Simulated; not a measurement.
**InTe: response to strain**

Aim: deform InTe (equal xy, yz and zx engineering shear strains of -1 %) and compute stress, forces and field gradients with LAPW, PAW and all-electron datasets made for the crystal.

Computed with an electronic-structure code (DFT PBEsol, scalar-relativistic, unless a step's input says otherwise).

**1. The structure to begin with**

Symmetry: Fm-3m, No. 225, cubic system. The conventional cell has a = 5.770 Å, b = 5.770 Å, c = 5.770 Å, α = 90.00°, β = 90.00°, γ = 90.00°. In (site symmetry m-3m) has 6 Te at 2.88 to 2.89 Å as nearest neighbours. Around Te (site symmetry m-3m) lie 6 In at 2.88 to 2.89 Å.

Coordinates:

```cif
data_structure
_symmetry_space_group_name_H-M 'Fm-3m'
_symmetry_Int_Tables_number 225
_cell_length_a 5.7700
_cell_length_b 5.7700
_cell_length_c 5.7700
_cell_angle_alpha 90.000
_cell_angle_beta 90.000
_cell_angle_gamma 90.000
_cell_volume 192.10
loop_
_atom_site_label
_atom_site_type_symbol
_atom_site_symmetry_multiplicity
_atom_site_Wyckoff_symbol
_atom_site_fract_x
_atom_site_fract_y
_atom_site_fract_z
_atom_site_occupancy
In1 In 4 a 0.00000 0.00000 0.00000 1
Te1 Te 4 b 0.50000 0.00000 0.00000 1
```

The file gives the conventional cell by its symmetry; the runs use the cell typed in the input.

Atoms are numbered in the order of the input: In1, Te2.

**2. The deformed structure**

Space group Fm-3m before, R-3m after.

**3. Full-potential LAPW**

The input, input.yaml:

```yaml
crystal:
  lattice:
    - [-0.02885, 2.870575, 2.870575]
    - [2.870575, -0.02885, 2.870575]
    - [2.870575, 2.870575, -0.02885]
  atoms:
    - { symbol: In, position: [0.0, 0.0, 0.0] }
    - { symbol: Te, position: [0.5, 0.5, 0.5] }
kpoints:
  mp_grid: { grid: [10, 10, 10] }
  band_path:
    path:
      - [0.0, 0.0, 0.0]
      - [0.5, 0.5, 0.5]
      - [0.2525443832, 0.5, 0.7474556168]
      - [-0.2525443832, 0.2525443832, 0.5]
      - [0.0, 0.0, 0.5]
      - [0.0, 0.0, 0.0]
      - [-0.3762721916, 0.0, 0.3762721916]
      - [0.0, 0.3762721916, 0.6237278084]
      - [0.0, 0.5, 0.5]
    npoints: 5
scf:
  occupations: { method: fermi_dirac, width: 0.03 }
hamiltonian:
  xc: pbesol
  pseudopotentials: { kind: all_electron, lapw: { basis_error: 0.0005 } }
output:
  forces: true
  stress: true
  eigenvalues: true
```

Run with:

```
$ dft run input.yaml --threads 1 --pin off --max-ram 3072MiB --backend cpu --events-out ev --progress --plain --runs-dir out
```

Log (excerpt; [...] marks lines left out):

```text
LAPW: plane waves up to 8.169 Å⁻¹, error target 5.0e-4 eV per atom; small_component_spin mean_spin; In in spheres of 1.454 Å, 21 of its electrons in bands, Dirac shells []; Te in spheres of 1.431 Å, 24 of its electrons in bands, Dirac shells []
[...]
Pseudopotentials: kind: all_electron
Pseudopotential: In, LAPW, valence charge 21, Koelling and Harmon's equation, gaussian nucleus
Pseudopotential: Te, LAPW, valence charge 24, Koelling and Harmon's equation, gaussian nucleus
Functional definition: PBEsol
[...]
Crystal: 2 atoms, lattice volume = 48.021 Å³
Basis set: ecut = 254.24958989805722 eV, 447 PW (Γ), exchange–correlation at level 2
Bands: 27, of which v1, the nominal top of the filled ones, is band 23 counted from 1 (22 counted from 0)
Symmetry: 12 space group operations
Space group: R-3m (ITA 166), of the structure as read, at distance tolerance 3.6e-5 Å
k-points: 116 of 1000
[...]
SCF iter   1: F=—  HF=-344779.736078 eV  |F-HF|=—  |Δ(HF+E_count)|=         —  Δρ=1.38e-2  dr2=1.26e-1  ethr=2.79e-4  ⟨swp⟩=3.0  Hψ=20668  notcnv=0
[...]
SCF iter   7: F=-344779.676983 eV  HF=-344779.676983 eV  |F-HF|=3.20e-9  |Δ(HF+E_count)|=   3.28e-8  Δρ=2.44e-6  dr2=1.67e-9  ethr=5.70e-11  ⟨swp⟩=2.8  Hψ=9310  notcnv=0
[...]
NSCF: frozen V_eff on 41 k-points
SCF converged after 7 iterations
Free energy (F): -344779.676983 eV
[...]
E sigma→0 (E₀):  -344779.676514 eV
Entropy (-TS):   -0.000937 eV (-0.468 meV/atom)
Fermi energy:    16.531446 eV
[...]
--- Forces (eV/Å), atoms counted from 1 ---
  atom   1  In     0.00000000     0.00000000     0.00000000
  atom   2  Te     0.00000000    -0.00000000     0.00000000
[...]
--- Stress (GPa, compression-positive) ---
       15.614128       0.181416       0.181416
        0.181416      15.614128       0.181416
        0.181416       0.181416      15.614128
  P = ⅓ Tr σ = 15.6141 GPa (156.141 kbar)
--- Band table (eV; the first three rows and the last of 116) ---
  k-point 0: bands = ["-143.5666", "-99.4466", "-93.6775", "-93.6775", "-93.6731", "-57.9783", "-57.9766", "-57.9766", "-21.1520", "-21.1520", "-21.1414", "-21.1414", "-21.1376", "1.2461", "1.2461", "1.2859", "1.2859", "1.2888", "2.0950", "14.2298", "14.2298", "14.4038", "15.0718", [...]
[...]
```

Run time: 33 s. Hardware: 1 thread of Intel Xeon Platinum 8375C at 2.90GHz (Ice Lake), shared host; peak memory 0.62 GiB.

This run gives: pressure 15.61 GPa; no gap.

**4. Frozen-core PAW**

The input, input.yaml:

```yaml
crystal:
  lattice:
    - [-0.02885, 2.870575, 2.870575]
    - [2.870575, -0.02885, 2.870575]
    - [2.870575, 2.870575, -0.02885]
  atoms:
    - { symbol: In, position: [0.0, 0.0, 0.0] }
    - { symbol: Te, position: [0.5, 0.5, 0.5] }
kpoints:
  mp_grid: { grid: [10, 10, 10] }
scf:
  occupations: { method: fermi_dirac, width: 0.03 }
hamiltonian:
  xc: pbesol
  pseudopotentials: { kind: paw }
output:
  forces: true
  stress: true
  eigenvalues: true
  efg: { contact_densities: true }
```

Run with:

```
$ dft run input.yaml --threads 1 --pin off --max-ram 3072MiB --backend cpu --events-out ev --progress --plain --runs-dir out
```

Log (excerpt; [...] marks lines left out):

```text
In, Te: output.efg is read without spin–orbit coupling, which moves field gradients at and beside such atoms by some per cent and up to a factor of two; PAW files take it under magnetization.noncollinear and magnetization.spin_orbit
[...]
Pseudopotentials: kind: paw
Pseudopotential: In, paw, valence charge 13, recommended cutoff 420 eV (normal)
Pseudopotential: Te, paw, valence charge 16, recommended cutoff 420 eV (normal)
[... 1 set-up line as earlier in the session ...]
[...]
Crystal: 2 atoms, lattice volume = 48.021 Å³
Basis set: ecut = 420 eV, 941 PW (Γ), exchange–correlation on 60×60×60 points (8 copies of the dense FFT grid, shifted against one another)
Bands: 19, of which v1, the nominal top of the filled ones, is band 15 counted from 1 (14 counted from 0)
[... 2 set-up lines as earlier in the session ...]
k-points: 116 of 1000
[...]
  atom   1  In     0.00000000     0.00000000    -0.00000000
  atom   2  Te     0.00000000    -0.00000000     0.00000000
[...]
--- Stress (GPa, compression-positive) ---
       15.596082       0.181888       0.181888
        0.181888      15.596082       0.181888
        0.181888       0.181888      15.596082
  P = ⅓ Tr σ = 15.5961 GPa (155.961 kbar)
--- PAW observables at the nuclei: V_zz in 10²¹ V/m², potentials from the cell's mean, atoms counted from 1 ---
  atom   1  In V_zz =    +0.204012   η = 0.0000   by run symmetry: allowed
            electrostatic potential = -7942.727160 V   contact ρ = 1131406.985721 e/Å³
  atom   2  Te V_zz =    -1.719292   η = 0.0000   by run symmetry: allowed
            electrostatic potential = -8652.501841 V   contact ρ = 1466658.098736 e/Å³
--- Band table (eV; the first three rows and the last of 116) ---
  k-point 0: bands = ["-24.3654", "-24.3654", "-24.3551", "-24.3551", "-24.3510", "-1.9611", "-1.9611", "-1.9213", "-1.9213", "-1.9186", "-1.1177", "11.0174", "11.0174", "11.1916", "11.8590", "18.3942", "18.3942", "18.6320", "18.8330"]
[...]
```

Run time: 6.4 s. Hardware: 1 thread of Intel Xeon Platinum 8375C at 2.90GHz (Ice Lake), shared host; peak memory 0.49 GiB.

In short: pressure 15.60 GPa; no gap; Vzz In1 0.20 (η = 0.00), Te2 -1.72 (η = 0.00) (10²¹ V/m²).

**5. Datasets made for this crystal**

Changes to input.yaml since step 4:

```diff
@@ -14,3 +14,3 @@
   xc: pbesol
-  pseudopotentials: { kind: paw }
+  pseudopotentials: { kind: all_electron, datasets: crystal }
 output:
```

Run with:

```
$ dft run input.yaml --threads 1 --pin off --max-ram 3072MiB --backend cpu --events-out ev --progress --plain --runs-dir out
```

Log (excerpt; [...] marks lines left out):

```text
[...]
In, Te: output.efg is read without spin–orbit coupling, which moves field gradients at and beside such atoms by some per cent and up to a factor of two; PAW files take it under magnetization.noncollinear and magnetization.spin_orbit
[...]
[... 1 set-up line as earlier in the session ...]
Pseudopotential: In, paw, valence charge 21, recommended cutoff 260 eV (normal), Koelling and Harmon's equation, gaussian nucleus
Pseudopotential: Te, paw, valence charge 16, recommended cutoff 260 eV (normal), Koelling and Harmon's equation, gaussian nucleus
[... 1 set-up line as earlier in the session ...]
[...]
Crystal: 2 atoms, lattice volume = 48.021 Å³
Basis set: ecut = 260 eV, 459 PW (Γ), exchange–correlation on 48×48×48 points (8 copies of the dense FFT grid, shifted against one another)
Bands: 14, of which v1, the nominal top of the filled ones, is band 10 counted from 1 (9 counted from 0)
[...]
  atom   1  In    -0.00000000     0.00000000     0.00000000
  atom   2  Te     0.00000000     0.00000000     0.00000000
[...]
--- Stress (GPa, compression-positive) ---
       15.613537       0.181387       0.181387
        0.181387      15.613537       0.181387
        0.181387       0.181387      15.613537
  P = ⅓ Tr σ = 15.6135 GPa (156.135 kbar)
  It holds what live shells' own plane waves past their cutoff add
--- PAW observables at the nuclei: V_zz in 10²¹ V/m², potentials from the cell's mean, atoms counted from 1 ---
  atom   1  In V_zz =    +0.199317   η = 0.0000   by run symmetry: allowed
            electrostatic potential = -7940.730260 V   contact ρ = 1131337.024423 e/Å³
  atom   2  Te V_zz =    -1.706683   η = 0.0000   by run symmetry: allowed
            electrostatic potential = -8650.483758 V   contact ρ = 1466483.916978 e/Å³
--- Band table (eV; the first three rows and the last of 116) ---
  k-point 0: bands = ["1.2460", "1.2460", "1.2860", "1.2860", "1.2889", "2.0950", "14.2298", "14.2298", "14.4038", "15.0718", "21.6052", "21.6052"]
[...]
```

Run time: 13 s. Hardware: 1 thread of Intel Xeon Platinum 8375C at 2.90GHz (Ice Lake), shared host; peak memory 0.61 GiB.

Read from it: pressure 15.61 GPa; no gap; Vzz In1 0.20 (η = 0.00), Te2 -1.71 (η = 0.00) (10²¹ V/m²).

**6. Side by side**

Stress (GPa, compression positive):

| method | xx | yy | zz | yz | xz | xy |
| --- | --- | --- | --- | --- | --- | --- |
| LAPW | 15.61 | 15.61 | 15.61 | 0.18 | 0.18 | 0.18 |
| PAW | 15.60 | 15.60 | 15.60 | 0.18 | 0.18 | 0.18 |
| crystal datasets | 15.61 | 15.61 | 15.61 | 0.18 | 0.18 | 0.18 |

| method | pressure (GPa) | Vzz In1 (10²¹ V/m²) | Vzz Te2 (10²¹ V/m²) | SCF cycles, all passes |
| --- | --- | --- | --- | --- |
| LAPW | 15.61 | – | – | 7 |
| PAW | 15.60 | 0.20 | -1.72 | 6 |
| crystal datasets | 15.61 | 0.20 | -1.71 | 8 |

**7. Results**

| quantity | value |
| --- | --- |
| pressure | LAPW 15.61, PAW 15.60, crystal datasets 15.61 GPa |
| largest shear or deviatoric stress (LAPW) | 0.18 GPa |

The largest part of the stress beyond the pressure is 0.18 GPa in size; the atoms are carried along and not relaxed. No run of the undeformed cell stands beside it, so the pressure holds what the given cell had before the change. PAW: stress within 0.02 GPa of LAPW. Crystal datasets: stress within 0.01 GPa of LAPW. Spin-orbit coupling is left out, though the cell holds Te; in elements this heavy it can shift bands and gaps by tenths of an eV.
